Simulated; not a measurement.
# MgTl (Pm-3m): further runs

One crystal, MgTl, is run at these levels: PBE, PBE+D3(BJ), PBE+D3(BJ)-ATM, PBE+D4; tasks: relaxation of cell and atoms.

Program: an electronic-structure code. These are calculated values, not measurements. Logs are shortened: lines on timing, memory, paths and dates and some standing lists are left out, and cuts for length are marked.

## (1) Starting point

The structure is cubic, space group Pm-3m (No. 221). The conventional cell has a = 3.628 Å, b = 3.628 Å, c = 3.628 Å, α = 90.00°, β = 90.00°, γ = 90.00°. Around Tl (site symmetry m-3m) lie 8 Mg at 3.14 Å. Around Mg (site symmetry m-3m) lie 8 Tl at 3.14 Å.

## (2) Relaxation of cell and atoms, PBE

File input.yaml:

```yaml
crystal:
  lattice:
    - [3.628, 0.0, 0.0]
    - [0.0, 3.628, 0.0]
    - [0.0, 0.0, 3.628]
  atoms:
    - { symbol: Tl, position: [0.5, 0.5, 0.5] }
    - { symbol: Mg, position: [0.0, 0.0, 0.0] }
hamiltonian:
  xc: pbe
  pseudopotentials: { kind: paw }
kpoints:
  mp_grid: { grid: [7, 7, 7] }
scf:
  occupations: { method: fermi_dirac, width: 0.05 }
output:
  forces: true
  stress: true
  eigenvalues: true
  write_density: true
  write_potential: true
  elf: true
  volumetric_format: npy
relax:
  f_tol: 0.01
  max_steps: 40
  cell: { stress_tol: 0.05 }
```

Potentials or basis: built-in PAW.

Started as:

```console
$ dft run input.yaml --threads 2 --pin off --max-ram 5632MiB --backend cpu --events-out ev --progress --plain --runs-dir out
```

Output:

```text
Warning: RAYON_NUM_THREADS=2 ignored (pool sized by the plan → 2); use --threads N
Engine: dft, aarch64-unknown-linux-gnu
Pseudopotentials: kind: paw
Pseudopotential: Tl, paw, valence charge 13, recommended cutoff 420 eV (normal), Tl.paw
Pseudopotential: Mg, paw, valence charge 10, recommended cutoff 420 eV (normal), Mg.paw
Functional definition: PBE
  parameter kappa = 0.804
  parameter beta = 0.06672455060314922
  exchange = pbe_x(kappa = kappa, mu = beta*pi^2/3)
  correlation = pbe_c(beta = beta)
Crystal: 2 atoms, lattice volume = 47.753 Å³
Basis set: ecut = 420 eV, 925 PW (Γ), exchange–correlation on 50×50×50 points (8 copies of the dense FFT grid, shifted against one another)
Bands: 16, of which v1, the nominal top of the filled ones, is band 12 counted from 1 (11 counted from 0)
Symmetry: 48 space group operations
Space group: Pm-3m (ITA 221), of the structure as read, at distance tolerance 3.6e-5 Å
k-points: 20 of 343
Non-local potential: Tl, projectors of the file, l = 0: 2, l = 1: 2, l = 2: 2, l = 3: 1
Non-local potential: Mg, projectors of the file, l = 0: 3, l = 1: 2, l = 2: 1
PAW form: soft (Blöchl's): semilocal exchange-correlation on the pseudo side does not see the compensation charge
PAW one-centre angular grid: Tl, 590 points (default); XC on 64 Gauss nodes
PAW one-centre angular grid: Mg, 110 points (default); XC on 64 Gauss nodes
Initial density: superposition of atomic densities (neutral atoms: chi_scale 0, normalization atom), corrected by the library's trained network
Initial wavefunctions: pseudopotential atomic-orbital guess
Functional: x = pbe(κ = 0.804, μ = 0.2195149727645171), c = pbe(β = 0.06672455060314922)
SCF iter   1: F=—  HF=-13368.016881 eV  |F-HF|=—  |Δ(HF+E_count)|=         —  Δρ=2.56e-3  dr2=8.25e-3  ethr=1.77e-3  ⟨swp⟩=6.2  Hψ=1628  notcnv=0
preconditioner: auto → none  [insulator: Δε(μ)=0.376 eV  Ē_g=13.680 eV  σ=0.050 eV  W_gap=0.95  n_scr=6 (ndim 8)  ℏωp=20.8 eV  f_vac=0.000  D(μ)=0.25/eV (n_scr^D=0)  ε∞_Penn≈3.3]
SCF iter   2: F=—  HF=-13368.013217 eV  |F-HF|=—  |Δ(HF+E_count)|=   3.66e-3  Δρ=9.59e-4  dr2=5.67e-4  ethr=3.59e-5  ⟨swp⟩=2.1  Hψ=589  notcnv=0  defer=5
SCF iter   3: F=—  HF=-13368.013086 eV  |F-HF|=—  |Δ(HF+E_count)|=   1.31e-4  Δρ=3.52e-4  dr2=6.48e-5  ethr=2.47e-6  ⟨swp⟩=2.0  Hψ=417  notcnv=0  defer=5
SCF iter   4: F=—  HF=-13368.013104 eV  |F-HF|=—  |Δ(HF+E_count)|=   1.79e-5  Δρ=1.01e-4  dr2=2.86e-6  ethr=2.82e-7  ⟨swp⟩=2.0  Hψ=376  notcnv=0  defer=5
iter 5 did not close the SCF: its close was put off for the readings that it lacked (scf_convergence_deferred on its scf_iter line)
SCF iter   5: F=-13368.013105 eV  HF=-13368.013105 eV  |F-HF|=1.70e-8  |Δ(HF+E_count)|=   1.10e-6  Δρ=1.10e-5  dr2=5.44e-8  ethr=1.24e-8  ⟨swp⟩=2.6  Hψ=555  notcnv=0  defer=5
SCF iter   6: F=-13368.013105 eV  HF=-13368.013105 eV  |F-HF|=2.56e-9  |Δ(HF+E_count)|=   1.46e-9  Δρ=2.53e-6  dr2=1.65e-9  ethr=2.37e-10  ⟨swp⟩=6.2  Hψ=1843  notcnv=0
SCF 1 converged in 6 iterations: F = -13368.013105 eV  dr2 = 1.65e-9
relax step   1: F+E_penalty+E_count = -13368.01310509 eV  Δ(F+E_penalty+E_count) = +0.000e0 eV  max|allowed force component| = 2.085e-28 eV/Å  Δτ_max = 0.0000 Å  P = +1.294 GPa  Ω = 47.753 Å³  (6 SCF iters, dr2 threshold 1.00e-7 eV, accepted)
Crystal: 2 atoms, lattice volume = 49.166 Å³
Basis set: ecut = 420 eV, 949 PW (Γ), exchange–correlation on 50×50×50 points (8 copies of the dense FFT grid, shifted against one another)
Initial density: handed on by an earlier stage of this run
Initial wavefunctions: those handed on with the density
iter 1 solved again at ethr=3.02e-6 eV; its pass at ethr=3.10e-3 eV (dr2=6.94e-4 eV) is discarded
SCF iter   1: F=—  HF=-13368.019169 eV  |F-HF|=—  |Δ(HF+E_count)|=         —  Δρ=9.44e-4  dr2=7.18e-4  ethr=3.02e-6  ⟨swp⟩=1.8  Hψ=2063  notcnv=0
preconditioner: auto → none  [insulator: Δε(μ)=0.307 eV  Ē_g=13.503 eV  σ=0.050 eV  W_gap=0.91  n_scr=6 (ndim 8)  ℏωp=20.5 eV  f_vac=0.000  D(μ)=0.39/eV (n_scr^D=0)  ε∞_Penn≈3.3]
SCF iter   2: F=—  HF=-13368.018896 eV  |F-HF|=—  |Δ(HF+E_count)|=   2.73e-4  Δρ=3.91e-4  dr2=3.72e-5  ethr=3.02e-6  ⟨swp⟩=2.0  Hψ=463  notcnv=0
SCF iter   3: F=—  HF=-13368.018927 eV  |F-HF|=—  |Δ(HF+E_count)|=   3.02e-5  Δρ=1.78e-4  dr2=8.32e-6  ethr=1.62e-7  ⟨swp⟩=2.2  Hψ=432  notcnv=0
SCF iter   4: F=-13368.018927 eV  HF=-13368.018927 eV  |F-HF|=2.01e-8  |Δ(HF+E_count)|=   7.81e-7  Δρ=2.40e-5  dr2=1.30e-7  ethr=8.70e-10  ⟨swp⟩=7.6  Hψ=2086  notcnv=0
SCF 2 converged in 4 iterations: F = -13368.018927 eV  dr2 = 1.30e-7
relax step   2: F+E_penalty+E_count = -13368.01892735 eV  Δ(F+E_penalty+E_count) = -5.822e-3 eV  max|allowed force component| = 1.096e-29 eV/Å  Δτ_max = 0.0000 Å  P = +0.125 GPa  Ω = 49.166 Å³  energy of the carried Pulay correction = -2.704e-4 eV  (4 SCF iters, dr2 threshold 2.00e-7 eV, accepted)
Crystal: 2 atoms, lattice volume = 49.323 Å³
iter 1 solved again at ethr=2.78e-8 eV; its pass at ethr=3.10e-3 eV (dr2=6.40e-6 eV) is discarded
SCF iter   1: F=—  HF=-13368.018924 eV  |F-HF|=—  |Δ(HF+E_count)|=         —  Δρ=1.12e-4  dr2=8.86e-6  ethr=2.78e-8  ⟨swp⟩=2.0  Hψ=1993  notcnv=0
preconditioner: auto → none  [insulator: Δε(μ)=0.298 eV  Ē_g=13.460 eV  σ=0.050 eV  W_gap=0.90  n_scr=6 (ndim 8)  ℏωp=20.5 eV  f_vac=0.000  D(μ)=0.42/eV (n_scr^D=0)  ε∞_Penn≈3.3]
SCF iter   2: F=—  HF=-13368.018964 eV  |F-HF|=—  |Δ(HF+E_count)|=   3.97e-5  Δρ=5.41e-5  dr2=7.27e-7  ethr=2.78e-8  ⟨swp⟩=2.0  Hψ=463  notcnv=0
SCF iter   3: F=—  HF=-13368.018964 eV  |F-HF|=—  |Δ(HF+E_count)|=   5.24e-9  Δρ=2.41e-5  dr2=1.60e-7  ethr=3.16e-9  ⟨swp⟩=2.0  Hψ=460  notcnv=0
SCF iter   4: F=-13368.018964 eV  HF=-13368.018964 eV  |F-HF|=1.56e-9  |Δ(HF+E_count)|=   2.98e-8  Δρ=1.06e-5  dr2=2.65e-8  ethr=1.71e-10  ⟨swp⟩=7.0  Hψ=1520  notcnv=0
SCF 3 converged in 4 iterations: F = -13368.018964 eV  dr2 = 2.65e-8
relax step   3: F+E_penalty+E_count = -13368.01896392 eV  Δ(F+E_penalty+E_count) = -3.658e-5 eV  max|allowed force component| = 2.925e-29 eV/Å  Δτ_max = 0.0000 Å  P = +0.010 GPa  Ω = 49.323 Å³  energy of the carried Pulay correction = -2.996e-4 eV  (4 SCF iters, dr2 threshold 3.93e-8 eV, accepted)
Initial wavefunctions: pseudopotential atomic-orbital guess (no wavefunctions were taken with the density)
iter 1 solved again at ethr=2.55e-7 eV; its pass at ethr=3.10e-3 eV (dr2=5.87e-5 eV) is discarded
SCF iter   1: F=—  HF=-13368.019209 eV  |F-HF|=—  |Δ(HF+E_count)|=         —  Δρ=7.13e-5  dr2=3.09e-7  ethr=2.55e-7  ⟨swp⟩=3.0  Hψ=2497  notcnv=0
preconditioner: auto → none  [insulator: Δε(μ)=0.297 eV  Ē_g=13.457 eV  σ=0.050 eV  W_gap=0.90  n_scr=6 (ndim 8)  ℏωp=20.5 eV  f_vac=0.000  D(μ)=0.42/eV (n_scr^D=0)  ε∞_Penn≈3.3]
SCF iter   2: F=—  HF=-13368.019261 eV  |F-HF|=—  |Δ(HF+E_count)|=   5.21e-5  Δρ=3.39e-5  dr2=5.75e-8  ethr=1.34e-9  ⟨swp⟩=2.2  Hψ=507  notcnv=0
SCF iter   3: F=—  HF=-13368.019263 eV  |F-HF|=—  |Δ(HF+E_count)|=   1.73e-6  Δρ=7.83e-6  dr2=3.75e-9  ethr=2.50e-10  ⟨swp⟩=2.0  Hψ=367  notcnv=0
SCF iter   4: F=—  HF=-13368.019263 eV  |F-HF|=—  |Δ(HF+E_count)|=   9.63e-8  Δρ=1.04e-6  dr2=1.10e-10  ethr=1.63e-11  ⟨swp⟩=2.0  Hψ=467  notcnv=0
SCF iter   5: F=-13368.019263 eV  HF=-13368.019263 eV  |F-HF|=5.28e-11  |Δ(HF+E_count)|=   1.29e-9  Δρ=2.12e-7  dr2=3.97e-12  ethr=1.00e-12  ⟨swp⟩=5.3  Hψ=1277  notcnv=0
SCF 4 converged in 5 iterations: F = -13368.019263 eV  dr2 = 3.97e-12
relax step   4: F+E_penalty+E_count = -13368.01926296 eV  Δ(F+E_penalty+E_count) = -2.990e-4 eV  max|allowed force component| = 2.518e-29 eV/Å  Δτ_max = 0.0000 Å  P = +0.008 GPa  Ω = 49.323 Å³  stress off target by 7.86e-3 GPa  SCF on the basis re-selected at this cell (its energy is not comparable with the rows above)  (5 SCF iters)
basis re-selected at this cell: Δ(F+E_penalty+E_count) = -2.990e-4 eV, ΔP = -0.002 GPa vs the last step (what re-selecting the basis moved, of the pressure what is left beyond the Pulay correction that the steps carried, after the strain that the cell walked since its last selection, with what the two solves' SCF thresholds leave and, on support functions, any second-order correction that the steps lacked; it is no measure of the basis error at this ecutwfc). This SCF's stress stands 7.86e-3 GPa from its target on what of the cell is left free (relax.cell.stress_tol is 5.00e-2 GPa) and its largest allowed force component is 2.52e-29 eV/Å (relax.f_tol is 1.00e-2 eV/Å): within both
SCF converged after 5 iterations
Free energy (F): -13368.019263 eV
Harris-Foulkes:  -13368.019263 eV  (|F-HF|=5.28e-11)
Internal energy: -13368.014536 eV  (E = F + TS)
E sigma→0 (E₀):  -13368.016899 eV
Entropy (-TS):   -0.004727 eV (-2.364 meV/atom)
Fermi energy:    8.900936 eV
--- Per-component energies (eV) ---
  E_band       = -342.747636
  E_kinetic    = 409.451728
  E_local      = -2447.563555  (includes V_loc(G=0)·N_el)
  E_nonlocal   = 412.149774
  E_hartree    = 882.728165
  E_xc         = -259.342465
  E_vxc        = -179.271182  (∫ρ·V_xc dr)
  E_paw        = -10457.690384  (= ΣΔE_a)
  E_vpaw       = -302.970753  (= ΣTr[D̂ρ^β])
  E_aug_tail   = 0.000032  (compensation charges beyond the density's cutoff)
  E_ewald      = -1907.747830
  E_smearing   = -0.004727  (= −TS)
  E_closure    = 0.000000  (closes the sum)
  Σ components = -13368.019263   (vs F -13368.019263, Δ=0.00e0)
--- Forces (eV/Å), atoms counted from 1 ---
  atom   1  Tl     0.00000000     0.00000000     0.00000000
  atom   2  Mg    -0.00000000     0.00000000    -0.00000000
  max |Σ_I F_I| component: 5.06e-29 eV/Å
--- Stress (GPa, compression-positive) ---
        0.007861       0.000000      -0.000000
        0.000000       0.007861       0.000000
       -0.000000       0.000000       0.007861
  P = ⅓ Tr σ = 0.0079 GPa (0.079 kbar)
--- Band table (eV; the first three rows and the last of 20) ---
  k-point 0: bands = ["-67.7783", "-34.5312", "-34.5312", "-34.5312", "-2.7454", "-2.7454", "-2.4225", "-2.4225", "-2.4225", "-0.4252", "11.3897", "11.3897", "11.3897", "12.1758", "14.1853", "14.1853"]
  k-point 1: bands = ["-67.7783", "-34.5318", "-34.5312", "-34.5312", "-2.7395", "-2.6943", "-2.4454", "-2.4454", "-2.4200", "-0.1917", "9.0738", "11.6526", "11.6526", "13.0082", "14.2947", "16.2078"]
  k-point 2: bands = ["-67.7783", "-34.5331", "-34.5311", "-34.5311", "-2.7263", "-2.5873", "-2.4961", "-2.4961", "-2.4146", "0.5042", "6.5153", "12.3919", "12.3919", "13.6442", "14.5947", "17.9584"]
  k-point 19: bands = ["-67.7781", "-34.5336", "-34.5336", "-34.5336", "-2.6924", "-2.6868", "-2.6868", "-2.2611", "-2.2611", "4.7759", "8.4331", "8.6800", "8.6800", "10.7475", "11.4301", "11.4301"]
--- Relaxed structure (3 steps of the walk, 3 accepted, 1 SCFs on fresh bases) ---
  F+E_penalty+E_count = -13368.01926296 eV   max|allowed force component| = 2.518e-29 eV/Å   (the final SCF, on the basis selected at the relaxed cell)
  cell:  # Å, volume = 49.3228 Å³
    - [3.667324125288999, -1.2197556314452493e-33, 1.9259299443872356e-34]
    - [-1.2197556314452493e-33, 3.667324125288999, -6.419766481290786e-35]
    - [1.9259299443872356e-34, -6.419766481290786e-35, 3.667324125288999]
  atoms:
    - { symbol: Tl, position: [0.49999999999999994, 0.49999999999999994, 0.49999999999999994] }
    - { symbol: Mg, position: [1.7695056453448785e-34, 8.847528226680136e-36, -3.5390112906784925e-35] }
```

Wall time 2.4 s (2 threads of Arm Neoverse V2, shared host); peak memory 0.29 GiB.

Results:

- Free energy: -13368.0193 eV
- Relaxed volume: 24.66 Å³/atom
- Relaxed cell: a = 3.667 Å, b = 3.667 Å, c = 3.667 Å, α = 90.00°, β = 90.00°, γ = 90.00°
- Space group after relaxing (to 0.05 Å): Pm-3m (No. 221)
- Energy gained by relaxing: 3.1 meV/atom
- Ionic steps: 4
- Pressure after relaxing: 0.0 GPa
- Band gap on the k mesh: none (metal or under the smearing width)

The path:
| step | energy change (eV) | largest force (eV/Å) | volume (Å³) |
| --- | --- | --- | --- |
| 1 | 0.0000 | 0.0000 | 47.75 |
| 2 | -0.0058 | 0.0000 | 49.17 |
| 3 | -0.0059 | 0.0000 | 49.32 |
| 4 | -0.0062 | 0.0000 | 49.32 |

Final structure:
```
Tl Mg
1.0
     3.66732    0.00000    0.00000
     0.00000    3.66732    0.00000
     0.00000    0.00000    3.66732
Tl Mg
1 1
Direct
  0.50000 0.50000 0.50000
  0.00000 0.00000 0.00000
```

Caveat: the plane-wave basis is chosen anew once the cell has moved, so the energies of steps on either side of that aren't comparable. Zero-point motion and thermal expansion aren't in these numbers.

## (3) Relaxation of cell and atoms, PBE+D3(BJ)

input.yaml, as its differences from that of step 2:

```diff
@@ -11,2 +11,3 @@
   pseudopotentials: { kind: paw }
+  dispersion: d3bj
 kpoints:
@@ -19,6 +20,2 @@
   eigenvalues: true
-  write_density: true
-  write_potential: true
-  elf: true
-  volumetric_format: npy
 relax:
```

Potentials or basis: built-in PAW.

Started as:

```console
$ dft run input.yaml --threads 2 --pin off --max-ram 5632MiB --backend cpu --events-out ev --progress --plain --runs-dir out
```

Wall time 2.3 s (2 threads of Arm Neoverse V2, shared host); peak memory 0.29 GiB.

It converged, with:

- Free energy: -13368.6872 eV
- Relaxed volume: 23.31 Å³/atom
- Relaxed cell: a = 3.599 Å, b = 3.599 Å, c = 3.599 Å, α = 90.00°, β = 90.00°, γ = 90.00°
- Space group after relaxing (to 0.05 Å): Pm-3m (No. 221)
- Energy gained by relaxing: 1.8 meV/atom
- Ionic steps: 4
- Pressure after relaxing: 0.0 GPa
- Band gap on the k mesh: none (metal or under the smearing width)

Step by step:
```
step  energy change (eV)  largest force (eV/Å)  volume (Å³)
   1              0.0000                0.0000        47.75
   2             -0.0038                0.0000        46.69
   3             -0.0038                0.0000        46.61
   4             -0.0036                0.0000        46.61
```

Final structure:
```xyz
2
Lattice="3.5988 0.0000 0.0000 0.0000 3.5988 0.0000 0.0000 0.0000 3.5988" Properties=species:S:1:pos:R:3 pbc="T T T"
Tl    1.7994    1.7994    1.7994
Mg    0.0000    0.0000    0.0000
```

Levels at points of the mesh, in eV from the Fermi level:
```csv
k point,band 9,band 10,band 11,band 12,band 13,band 14
"(0.00, 0.00, 0.00)",-11.39,-9.69,2.55,2.55,2.55,3.75
```

Caveat: the plane-wave basis is chosen anew once the cell has moved, so the energies of steps on either side of that aren't comparable; pairwise dispersion overbinds metals, which lowers pressure and volume. The run has no spin-orbit coupling, so splittings on Tl are missing.

[end of part 1 of 2]
